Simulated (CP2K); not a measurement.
# CuO (Tenorite) (Cc) in CP2K: a series of runs, part 2 of 2

CP2K 2026.2. The steps go on from the part before.

**4. Band structure, PBEsol (strain_c = 0.02)**

cuo_bands.inp reads:

```
&GLOBAL
  PROJECT cuo_bands
  RUN_TYPE ENERGY_FORCE
  PRINT_LEVEL LOW
&END GLOBAL
&FORCE_EVAL
  METHOD QS
  STRESS_TENSOR ANALYTICAL
  &DFT
    BASIS_SET_FILE_NAME BASIS_MOLOPT_UZH
    POTENTIAL_FILE_NAME POTENTIAL_UZH
    &MGRID
      CUTOFF 600
      REL_CUTOFF 60
      NGRIDS 5
    &END MGRID
    &QS
      METHOD GPW
      EPS_DEFAULT 1.0E-9
    &END QS
    &KPOINTS
      SCHEME MONKHORST-PACK 10 10 5
      GAMMA_CENTERED T
      SYMMETRY T
      SYMMETRY_BACKEND SPGLIB
    &END KPOINTS
    &SCF
      SCF_GUESS ATOMIC
      EPS_SCF 1.0E-6
      MAX_SCF 100
      ADDED_MOS 20
      CHOLESKY OFF
      EPS_EIGVAL 1.0E-7
      &DIAGONALIZATION ON
        ALGORITHM STANDARD
      &END DIAGONALIZATION
      &MIXING ON
        METHOD BROYDEN_MIXING
        ALPHA 0.4
        BETA 1.5
        NBUFFER 8
      &END MIXING
      &SMEAR ON
        METHOD FERMI_DIRAC
        ELECTRONIC_TEMPERATURE 580.23
      &END SMEAR
    &END SCF
    &XC
      &XC_FUNCTIONAL
        &GGA_X_PBE_SOL
        &END GGA_X_PBE_SOL
        &GGA_C_PBE_SOL
        &END GGA_C_PBE_SOL
      &END XC_FUNCTIONAL
    &END XC
    &PRINT
      &KPOINTS ON
      &END KPOINTS
      &MULLIKEN ON
      &END MULLIKEN
      &MO ON
        ENERGIES T
        OCCUPATION_NUMBERS T
        &EACH
          QS_SCF 0
        &END EACH
        ADD_LAST NUMERIC
      &END MO
      &BAND_STRUCTURE
        FILE_NAME bands.bs
        ADDED_MOS 4
        &KPOINT_SET
          UNITS B_VECTOR
          NPOINTS 8
          SPECIAL_POINT GAMMA 0.00000000 0.00000000 0.00000000
          SPECIAL_POINT Y -0.50000000 -0.50000000 0.00000000
          SPECIAL_POINT F -0.52397759 -0.52397759 0.32528601
          SPECIAL_POINT L -0.50000000 -0.50000000 0.50000000
          SPECIAL_POINT I -0.63301080 -0.36698920 0.50000000
        &END KPOINT_SET
        &KPOINT_SET
          UNITS B_VECTOR
          NPOINTS 8
          SPECIAL_POINT I1 -0.36698920 0.36698920 0.50000000
          SPECIAL_POINT Z 0.00000000 0.00000000 0.50000000
          SPECIAL_POINT F1 -0.47602241 -0.47602241 0.67471399
        &END KPOINT_SET
        &KPOINT_SET
          UNITS B_VECTOR
          NPOINTS 8
          SPECIAL_POINT Y -0.50000000 -0.50000000 0.00000000
          SPECIAL_POINT X1 -0.61278139 -0.38721861 0.00000000
        &END KPOINT_SET
        &KPOINT_SET
          UNITS B_VECTOR
          NPOINTS 8
          SPECIAL_POINT X -0.38721861 0.38721861 0.00000000
          SPECIAL_POINT GAMMA 0.00000000 0.00000000 0.00000000
          SPECIAL_POINT N -0.50000000 0.00000000 0.00000000
        &END KPOINT_SET
        &KPOINT_SET
          UNITS B_VECTOR
          NPOINTS 8
          SPECIAL_POINT M -0.50000000 0.00000000 0.50000000
          SPECIAL_POINT GAMMA 0.00000000 0.00000000 0.00000000
        &END KPOINT_SET
      &END BAND_STRUCTURE
    &END PRINT
  &END DFT
  &SUBSYS
    &CELL
      A 2.9039840190 0.0000000000 0.0000000000
      B 0.8821136913 2.7667668167 0.0000000000
      C -0.6948036751 -0.5077417171 5.1606251206
      PERIODIC XYZ
    &END CELL
    &COORD
      SCALED
      Cu  0.4968000000 0.0032000000 0.5000000000
      Cu  0.0032000000 0.4968000000 0.0000000000
      O   0.4056000000 0.5714000000 0.7537000000
      O   0.5714000000 0.4056000000 0.2537000000
    &END COORD
    &KIND Cu
      BASIS_SET TZVP-MOLOPT-PBE-GTH-q11
      POTENTIAL GTH-PBE-q11
    &END KIND
    &KIND O
      BASIS_SET TZVP-MOLOPT-PBE-GTH-q6
      POTENTIAL GTH-PBE-q6
    &END KIND
    &PRINT
      &ATOMIC_COORDINATES ON
      &END ATOMIC_COORDINATES
      &CELL ON
      &END CELL
      &SYMMETRY ON
      &END SYMMETRY
    &END PRINT
  &END SUBSYS
  &PRINT
    &FORCES ON
    &END FORCES
    &STRESS_TENSOR ON
    &END STRESS_TENSOR
  &END PRINT
&END FORCE_EVAL
```

Potentials or basis: POTENTIAL_UZH Cu GTH-PBE-q11, O GTH-PBE-q6; TZVP-MOLOPT-PBE-GTH basis.

Launch:

```sh
> OMP_NUM_THREADS=1 mpirun -n 4 cp2k.psmp -i cuo_bands.inp -o cuo_bands.out
```

cuo_bands.out:

```text

 CP2K| version string:                                       CP2K version 2026.2
 CP2K| Input file name                                             cuo_bands.inp

 GLOBAL| Force Environment number                                              1
 GLOBAL| Basis set file name                                    BASIS_MOLOPT_UZH
 GLOBAL| Potential file name                                       POTENTIAL_UZH
 GLOBAL| MM Potential file name                                     MM_POTENTIAL
 GLOBAL| Coordinate file name                                      __STD_INPUT__
 GLOBAL| Method name                                                        CP2K
 GLOBAL| Project name                                                  cuo_bands
 GLOBAL| Run type                                                   ENERGY_FORCE
 GLOBAL| FFT library                                                       FFTW3
 GLOBAL| Diagonalization library                                       ScaLAPACK
 GLOBAL| Cholesky decomposition library                                ScaLAPACK
 GLOBAL| DGEMM library                                                      BLAS
 GLOBAL| Direct generalized diagonalization requested                          F
 GLOBAL| Matrix multiplication library                                 ScaLAPACK
 GLOBAL| Global print level                                                  LOW
 GLOBAL| Total number of message passing processes                             4
 GLOBAL| Number of threads for this process                                    1
 GLOBAL| CPU model name                                                  UNKNOWN

 CELL| Volume [angstrom^3]:                                            41.463799
 CELL| Vector a [angstrom]:       2.904     0.000     0.000   |a| =     2.903984
 CELL| Vector b [angstrom]:       0.882     2.767     0.000   |b| =     2.903984
 CELL| Vector c [angstrom]:      -0.695    -0.508     5.161   |c| =     5.231884
[... 809 lines left out ...]
 KPOINTS| Number of k-points in set    3                                       9
 KPOINTS| In units of b-vector [2pi/Bohr]
 KPOINTS| Special point     1           Y    -0.500000    -0.500000     0.000000
 KPOINTS| Special point     2          X1    -0.612781    -0.387219     0.000000
 KPOINTS| Number of k-points in set    4                                      17
 KPOINTS| In units of b-vector [2pi/Bohr]
 KPOINTS| Special point     1           X    -0.387219     0.387219     0.000000
 KPOINTS| Special point     2       GAMMA     0.000000     0.000000     0.000000
 KPOINTS| Special point     3           N    -0.500000     0.000000     0.000000
 KPOINTS| Number of k-points in set    5                                       9
 KPOINTS| In units of b-vector [2pi/Bohr]
 KPOINTS| Special point     1           M    -0.500000     0.000000     0.500000
 KPOINTS| Special point     2       GAMMA     0.000000     0.000000     0.000000

 ENERGY| Total FORCE_EVAL ( QS ) energy [hartree]           -127.256069317175530

 FORCES| Atomic forces [hartree/bohr]
 FORCES|   Atom     x               y               z               |f|
 FORCES|      1 -5.73164510E-03 -1.19292984E-02  4.56906052E-03   1.40012939E-02
 FORCES|      2 -1.31066447E-02 -1.83723595E-03  4.56919500E-03   1.40013255E-02
 FORCES|      3  1.35452511E-02  1.19763222E-03 -5.44514025E-03   1.46477883E-02
 FORCES|      4  5.25547423E-03  1.25414514E-02 -5.44513740E-03   1.46477826E-02
 FORCES| Sum    -3.75645289E-05 -2.74507578E-05 -1.75202212E-03
 FORCES| Total atomic force                                       1.75263977E-03

 STRESS| Analytical stress tensor [bar]
 STRESS|                        x                   y                   z
 STRESS|      x       -1.79923724365E+04  -1.08849402152E+04  -7.85562155105E+03
 STRESS|      y       -1.08849402152E+04  -1.10503666999E+04  -5.73972669144E+03
 STRESS|      z       -7.85562155105E+03  -5.73972669144E+03  -6.30300947861E+04
 STRESS| 1/3 Trace                                            -3.06909446409E+04
 STRESS| Determinant                                          -4.77077124924E+12

 STRESS| Eigenvectors and eigenvalues of the analytical stress tensor [bar]
 STRESS|                        1                   2                   3
 STRESS| Eigenvalues  -6.54275691573E+04  -2.35488584138E+04  -3.09640635153E+03
 STRESS|      x           0.193189077363      0.783950693871     -0.589999398277
 STRESS|      y           0.141159578624      0.572864088078      0.807403684629
 STRESS|      z           0.970954146060     -0.239265639342      0.000008935021
```

Hardware: 4 MPI ranks of Arm Neoverse V2, shared host.

What came out:

* Free energy: -3462.8138 eV
* Pressure: -3.1 GPa
* Band gap on the k mesh: none (metal or under the smearing width)
* Mulliken charges: Cu +0.80; O -0.80 e

Levels at the corners of the path, in eV from the Fermi level:
| point | band 13 | band 14 | band 15 | band 16 | band 17 | band 18 | band 19 | band 20 | band 21 | band 22 |
| --- | --- | --- | --- | --- | --- | --- | --- | --- | --- | --- |
| Γ | -2.27 | -2.17 | -2.07 | -1.72 | 0.20 | 0.92 | 1.38 | 5.77 | 7.74 | 13.14 |
| Y | -2.07 | -2.05 | -1.62 | -1.07 | -0.54 | 1.10 | 3.20 | 6.64 | 8.17 | 9.67 |
| F | -1.88 | -1.79 | -1.24 | -1.17 | -0.59 | 0.21 | 4.09 | 5.90 | 8.35 | 9.12 |
| L | -1.62 | -1.62 | -1.14 | -1.14 | -0.39 | -0.39 | 5.04 | 5.04 | 8.61 | 8.61 |
| I | -1.77 | -1.77 | -1.34 | -1.34 | -0.26 | -0.26 | 5.63 | 5.63 | 8.70 | 8.70 |
| I1 | -1.77 | -1.77 | -1.34 | -1.34 | -0.26 | -0.26 | 5.63 | 5.63 | 8.70 | 8.70 |
| Z | -2.21 | -2.21 | -1.43 | -1.43 | 0.24 | 0.24 | 3.63 | 3.63 | 11.33 | 11.33 |
| F1 | -1.88 | -1.79 | -1.24 | -1.17 | -0.59 | 0.21 | 4.09 | 5.90 | 8.35 | 9.12 |
| Y | -2.07 | -2.05 | -1.62 | -1.07 | -0.54 | 1.10 | 3.20 | 6.64 | 8.17 | 9.67 |
| X1 | -2.00 | -1.97 | -1.36 | -1.25 | -1.13 | 0.91 | 4.74 | 6.80 | 7.27 | 9.56 |
| X | -2.00 | -1.97 | -1.36 | -1.25 | -1.13 | 0.91 | 4.74 | 6.80 | 7.27 | 9.56 |
| Γ | -2.27 | -2.17 | -2.07 | -1.72 | 0.20 | 0.92 | 1.38 | 5.77 | 7.74 | 13.14 |
| N | -2.01 | -1.54 | -1.45 | -1.26 | -0.03 | 0.28 | 4.46 | 5.91 | 6.70 | 10.80 |
| M | -2.20 | -2.09 | -1.60 | -1.51 | -0.06 | 0.74 | 4.80 | 6.15 | 7.76 | 8.19 |
| Γ | -2.27 | -2.17 | -2.07 | -1.72 | 0.20 | 0.92 | 1.38 | 5.77 | 7.74 | 13.14 |

Caveat: the forces don't sum to zero, a sign of grid noise; Mulliken charges move with the basis; the potentials were made for another functional, which shifts forces and pressure; the basis of atomic orbitals isn't converged, which shifts pressures, moduli and gaps; the run has no spin polarisation; semilocal functionals often make such compounds metallic where correlation or magnetic order opens a gap, which also shifts bond lengths.

**5. Band structure, PBEsol (strain_c = -0.04)**

cuo_bands.inp: that of step 4 with these lines changed.

```diff
@@ -76,5 +76,5 @@
           SPECIAL_POINT Y -0.50000000 -0.50000000 0.00000000
-          SPECIAL_POINT F -0.52397759 -0.52397759 0.32528601
+          SPECIAL_POINT F -0.52706845 -0.52706845 0.32642045
           SPECIAL_POINT L -0.50000000 -0.50000000 0.50000000
-          SPECIAL_POINT I -0.63301080 -0.36698920 0.50000000
+          SPECIAL_POINT I -0.63513995 -0.36486005 0.50000000
         &END KPOINT_SET
@@ -83,5 +83,5 @@
           NPOINTS 8
-          SPECIAL_POINT I1 -0.36698920 0.36698920 0.50000000
+          SPECIAL_POINT I1 -0.36486005 0.36486005 0.50000000
           SPECIAL_POINT Z 0.00000000 0.00000000 0.50000000
-          SPECIAL_POINT F1 -0.47602241 -0.47602241 0.67471399
+          SPECIAL_POINT F1 -0.47293155 -0.47293155 0.67357955
         &END KPOINT_SET
@@ -91,3 +91,3 @@
           SPECIAL_POINT Y -0.50000000 -0.50000000 0.00000000
-          SPECIAL_POINT X1 -0.61278139 -0.38721861 0.00000000
+          SPECIAL_POINT X1 -0.61230284 -0.38769716 0.00000000
         &END KPOINT_SET
@@ -96,3 +96,3 @@
           NPOINTS 8
-          SPECIAL_POINT X -0.38721861 0.38721861 0.00000000
+          SPECIAL_POINT X -0.38769716 0.38769716 0.00000000
           SPECIAL_POINT GAMMA 0.00000000 0.00000000 0.00000000
@@ -113,3 +113,3 @@
       B 0.8821136913 2.7667668167 0.0000000000
-      C -0.6948036751 -0.5077417171 5.1606251206
+      C -0.6948036751 -0.5077417171 4.8570589370
       PERIODIC XYZ
```

Launch:

```sh
> OMP_NUM_THREADS=1 mpirun -n 4 cp2k.psmp -i cuo_bands.inp -o cuo_bands.out
```

Results (log left out):

```yaml
Free_energy: -3462.7539 eV
Pressure: 11.2 GPa
Largest_force: 0.999 eV/Å
Band_gap_on_the_k_mesh: none (metal or under the smearing width)
Mulliken_charges: Cu +0.78; O -0.78 e
```

Forces on the atoms (eV/Å):
```
Cu  -0.378 -0.872  0.305
Cu  -0.944 -0.093  0.306
O    0.689  0.440 -0.297
O    0.633  0.517 -0.315
```

Stress tensor (GPa, compression positive):
```
 9.17 -0.09 -3.03
-0.09  9.23 -2.22
-3.03 -2.22 15.09
```

Levels at the corners of the path, in eV from the Fermi level:
```
point  band 15  band 16  band 17  band 18  band 19  band 20
    Γ    -2.26    -1.74     0.24     1.03     1.61     5.56
    Y    -1.70    -1.28    -0.67     1.10     2.73     6.95
    F    -1.39    -1.38    -0.67     0.15     3.73     5.86
    L    -1.35    -1.35    -0.46    -0.46     4.81     4.81
    I    -1.55    -1.55    -0.34    -0.34     5.56     5.56
   I1    -1.55    -1.55    -0.34    -0.34     5.56     5.56
    Z    -1.66    -1.66     0.27     0.27     3.80     3.80
   F1    -1.39    -1.38    -0.67     0.15     3.73     5.86
    Y    -1.70    -1.28    -0.67     1.10     2.73     6.95
   X1    -1.50    -1.41    -1.33     0.91     4.39     7.16
    X    -1.50    -1.41    -1.33     0.91     4.39     7.16
    Γ    -2.26    -1.74     0.24     1.03     1.61     5.56
    N    -1.65    -1.44    -0.05     0.32     4.89     6.02
    M    -1.76    -1.70    -0.11     0.83     4.92     6.52
    Γ    -2.26    -1.74     0.24     1.03     1.61     5.56
```

Caveat: Mulliken charges move with the basis; the potentials were made for another functional, which shifts forces and pressure; the basis of atomic orbitals isn't converged, which shifts pressures, moduli and gaps; the run has no spin polarisation; semilocal functionals often make such compounds metallic where correlation or magnetic order opens a gap, which also shifts bond lengths.

**6. The reference run**

An earlier run on the cell as given: functional PBE; potentials or basis POTENTIAL_UZH Cu GTH-PBE-q11, O GTH-PBE-q6; TZVP-MOLOPT-PBE-GTH basis; density cutoff 8163 eV; k mesh 10 × 10 × 5; occupations fermi-dirac, width 0.05 eV; no spin polarisation.

* Pressure: 8.8 GPa
* Largest force: 0.864 eV/Å
* Band gap on the k mesh: none (metal or under the smearing width)
* Mulliken charges: Cu +0.83; O -0.83 e
* Hirshfeld charges: Cu +0.19; O -0.19 e

**7. Summary**

| task | level | cell | EPS_DEFAULT | points a segment of the path (NPOINTS) | bands added on the path | MPI ranks | gap on the mesh (eV) | pressure (GPa) | largest force (eV/Å) |
| --- | --- | --- | --- | --- | --- | --- | --- | --- | --- |
| band structure | PBEsol | strain_c = 0 | 1.0E-9 | 8 | 4 | 4 | none | 1.2 | 0.81 |
| band structure | PBEsol | strain_c = -0.02 | 1.0E-9 | 8 | 4 | 4 | none | 5.9 | 0.90 |
| band structure | PBEsol | strain_c = 0.02 | 1.0E-9 | 8 | 4 | 4 | none | -3.1 | - |
| band structure | PBEsol | strain_c = -0.04 | 1.0E-9 | 8 | 4 | 4 | none | 11.2 | 1.00 |
| single point | PBE | as given | 1.0E-10 | - | - | 2 | none | 8.8 | 0.86 |

Alike in all rows: potentials or basis POTENTIAL_UZH Cu GTH-PBE-q11, O GTH-PBE-q6; TZVP-MOLOPT-PBE-GTH basis; no spin polarisation; k mesh 10 × 10 × 5; smearing fermi-dirac 0.05 eV.

Caveats: the basis of atomic orbitals isn't converged, which shifts pressures, moduli and gaps; the run has no spin polarisation; semilocal functionals often make such compounds metallic where correlation or magnetic order opens a gap, which also shifts bond lengths; the potentials were made for another functional, which shifts forces and pressure (some runs); the forces don't sum to zero, a sign of grid noise (some runs).

Absolute energies hang on the potentials; compare differences alone.
